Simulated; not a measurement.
The system is CrSBr.

```
CELL_PARAMETERS angstrom
3.54046 0.00000 0.00000
0.00000 4.75547 0.00000
0.00000 0.00000 8.39404
ATOMIC_POSITIONS crystal
Br 0.50000 0.50000 0.33404
Br 0.00000 0.00000 0.66596
Cr 0.00000 0.50000 0.12126
Cr 0.50000 0.00000 0.87874
S 0.00000 0.00000 0.07050
S 0.50000 0.50000 0.92950
```

The cell is a database's computed one.

A run of the program on this cell left the log below. Logs are shortened: lines on timing, memory, paths and dates and some standing lists are left out, and cuts for length are marked.

```text
Warning: RAYON_NUM_THREADS=2 ignored (pool sized by the plan → 2); use --threads N
Engine: dft, x86_64-unknown-linux-gnu
Pseudopotentials: kind: paw
Pseudopotential: Br, paw, valence charge 7, recommended cutoff 420 eV (normal), Br.paw
Pseudopotential: Cr, paw, valence charge 14, recommended cutoff 420 eV (normal), Cr.paw
Pseudopotential: S, paw, valence charge 6, recommended cutoff 420 eV (normal), S.paw
Functional definition: RPBE
  parameter kappa = 0.804
  parameter beta = 0.06672455060314922
  exchange = rpbe_x(kappa = kappa, mu = beta*pi^2/3)
  correlation = pbe_c(beta = beta)
Crystal: 6 atoms, lattice volume = 141.327 Å³
Basis set: ecut = 420 eV, 2721 PW (Γ), exchange–correlation on 48×64×120 points (8 copies of the dense FFT grid, shifted against one another)
Bands: 36, of which v1, the nominal top of the filled ones, is band 27 counted from 1 (26 counted from 0)
Symmetry: 8 space group operations
Space group: Pmmn (ITA 59), of the structure as read, at distance tolerance 5.2e-5 Å
Magnetic group: BNS 59.405 (UNI 503), of the structure as read, at distance tolerance 5.2e-5 Å
k-points: 40 of 144
Non-local potential: Br, projectors of the file, l = 0: 2, l = 1: 2, l = 2: 2
Non-local potential: Cr, projectors of the file, l = 0: 3, l = 1: 2, l = 2: 3, l = 3: 1
Non-local potential: S, projectors of the file, l = 0: 2, l = 1: 2, l = 2: 2
PAW form: soft (Blöchl's): semilocal exchange-correlation on the pseudo side does not see the compensation charge
PAW frozen core: Br, regenerated for the run's functional, and the local potential with it (the file was generated under x = pbe(κ = 0.804, μ = 0.2195149727645171), c = pbe(β = 0.06672455060314922))
PAW frozen core: Cr, regenerated for the run's functional, and the local potential with it (the file was generated under x = pbe(κ = 0.804, μ = 0.2195149727645171), c = pbe(β = 0.06672455060314922))
PAW frozen core: S, regenerated for the run's functional, and the local potential with it (the file was generated under x = pbe(κ = 0.804, μ = 0.2195149727645171), c = pbe(β = 0.06672455060314922))
PAW one-centre angular grid: Br, 110 points (default); XC on 64 Gauss nodes
PAW one-centre angular grid: Cr, 590 points (default); XC on 64 Gauss nodes
PAW one-centre angular grid: S, 110 points (default); XC on 64 Gauss nodes
Initial density: superposition of atomic densities (chi_scale 0.1, normalization cell, long waves kept (reshape's long-wave potential 0.92 eV rms))
Starting moments: Σ|m| = 6 μB on 2 of 6 sites
Initial wavefunctions: pseudopotential atomic-orbital guess
Functional: x = rpbe, c = pbe(β = 0.06672455060314922)
SCF iter   1: F=—  HF=-14165.608922 eV  |F-HF|=—  |Δ(HF+E_count)|=         —  Δρ=4.83e-2 (↑4.83e-2 ↓3.53e-2)  dr2=5.34e1  dr2_m=3.78e-1  M=5.703 μB ∫|m|=6.339 μB  β_m=0.30  ethr=3.10e-3  ⟨swp⟩=10.0  Hψ=14843  notcnv=0
Mixer restart at iter 1: flushing history
preconditioner: auto → Kerker (q_TF=auto, 2.324 Å⁻¹)  [metal: Δε(μ)=0.012 eV  Ē_g=7.834 eV  σ=0.050 eV  W_gap=0.06  n_scr=30 (ndim 8)  ℏωp=19.3 eV  f_vac=0.092  D(μ)=4.13/eV (n_scr^D=26)]
[... 225 lines left out ...]
Free energy (F): -14159.433207 eV
Harris-Foulkes:  -14159.433207 eV  (|F-HF|=1.46e-11)
Internal energy: -14159.432882 eV  (E = F + TS)
E sigma→0 (E₀):  -14159.433044 eV
Entropy (-TS):   -0.000324 eV (-0.054 meV/atom)
Fermi energy:    3.846015 eV
--- Per-component energies (eV) ---
  E_band       = -785.067159
  E_kinetic    = 1158.643473
  E_local      = -8864.590565  (includes V_loc(G=0)·N_el)
  E_nonlocal   = 356.601605
  E_hartree    = 3905.256857
  E_xc         = -1000.624399
  E_vxc        = -731.896456  (∫ρ·V_xc dr)
  E_paw        = -8114.738180  (= ΣΔE_a)
  E_vpaw       = -514.338940  (= ΣTr[D̂ρ^β])
  E_aug_tail   = 0.000746  (compensation charges beyond the density's cutoff)
  E_ewald      = -1599.688744
  E_core_change = -0.293676  (= ΣΔE_core)
  E_smearing   = -0.000324  (= −TS)
  E_closure    = -0.000000  (closes the sum)
  Σ components = -14159.433207   (vs F -14159.433207, Δ=0.00e0)
--- Forces (eV/Å), atoms counted from 1 ---
  atom   1  Br    -0.00000000    -0.00000000     0.00162347
  atom   2  Br     0.00000000     0.00000000    -0.00162347
  atom   3  Cr     0.00000000    -0.00000000    -0.00187261
  atom   4  Cr    -0.00000000     0.00000000     0.00187261
  atom   5  S      0.00000000     0.00000000    -0.00037583
  atom   6  S     -0.00000000    -0.00000000     0.00037583
  max |Σ_I F_I| component: 0.00e0 eV/Å
--- Stress (GPa, compression-positive) ---
       -0.033910      -0.000000      -0.000000
       -0.000000      -0.019442      -0.000000
       -0.000000      -0.000000       0.043135
  P = ⅓ Tr σ = -0.0034 GPa (-0.034 kbar)
--- Relaxed structure (11 steps of the walk, 10 accepted, 2 SCFs on fresh bases) ---
  F+E_penalty+E_count = -14159.43320661 eV   max|allowed force component| = 1.873e-3 eV/Å   (the final SCF, on the basis selected at the relaxed cell)
  cell:  # Å, volume = 169.6303 Å³
    - [3.5960868306373035, 0.0, 0.0]
    - [0.0, 4.7974526896925855, 0.0]
    - [0.0, 0.0, 9.832466911525335]
  atoms:
    - { symbol: Br, position: [0.49999999999999994, 0.5, 0.2900001842982442] }
    - { symbol: Br, position: [-4.136498718338764e-35, -2.636669252657035e-38, 0.709999815701756] }
    - { symbol: Cr, position: [-7.366367580603278e-36, 0.5, 0.1057683918261348] }
    - { symbol: Cr, position: [0.49999999999999994, -2.636669252657035e-38, 0.8942316081738652] }
    - { symbol: S, position: [1.8982562611554598e-35, 1.3183346263285176e-37, 0.05715755606564534] }
    - { symbol: S, position: [0.49999999999999994, 0.5, 0.9428424439343547] }
```

Q: What input gives this log?

A: Relaxation of cell and atoms with RPBE, collinear spin, ferromagnetic start. The files as run (others can give the same):

input.yaml
```yaml
crystal:
  lattice:
    - [3.54045614, 0.0, 0.0]
    - [0.0, 4.75547185, 0.0]
    - [0.0, 0.0, 8.39404235]
  atoms:
    - { symbol: Br, position: [0.5, 0.5, 0.33404214] }
    - { symbol: Br, position: [0.0, 0.0, 0.66595786] }
    - { symbol: Cr, position: [0.0, 0.5, 0.1212566], spin: 3.0 }
    - { symbol: Cr, position: [0.5, 0.0, 0.8787434], spin: 3.0 }
    - { symbol: S, position: [0.0, 0.0, 0.07049857] }
    - { symbol: S, position: [0.5, 0.5, 0.92950143] }
hamiltonian:
  xc: rpbe
  pseudopotentials: { kind: paw }
magnetization:
  spin_polarized: true
kpoints:
  mp_grid: { grid: [8, 6, 3] }
scf:
  occupations: { method: fermi_dirac, width: 0.05 }
output:
  forces: true
  stress: true
relax:
  f_tol: 0.01
  max_steps: 40
  cell: { stress_tol: 0.05 }
```

Potentials or basis: built-in PAW.
Command:
```bash
$ dft run input.yaml --threads 2 --pin off --max-ram 5632MiB --backend cpu --events-out ev --progress --plain --runs-dir out
```

Caveat: the volume moved by over 15 %; the plane-wave basis is chosen anew once the cell has moved, so the energies of steps on either side of that aren't comparable; this functional lacks dispersion, which binds the layers, so the pressure and a relaxed spacing across them are unreliable, and here the layers came unbound; only a ferromagnetic start was run, and an antiferromagnetic order may lie lower in energy; the PAW data sets come from PBE, with cores solved anew for the run's functional, which leaves a small shift of forces and pressure.

Cost: the RPBE cell relaxation behind this (6 atoms in its input) took 1.9 min of wall time on 2 threads of Intel Xeon Platinum 8488C (Sapphire Rapids), with a peak memory of 0.74 GiB. The host was shared, so the time is rough. The program was a development build.
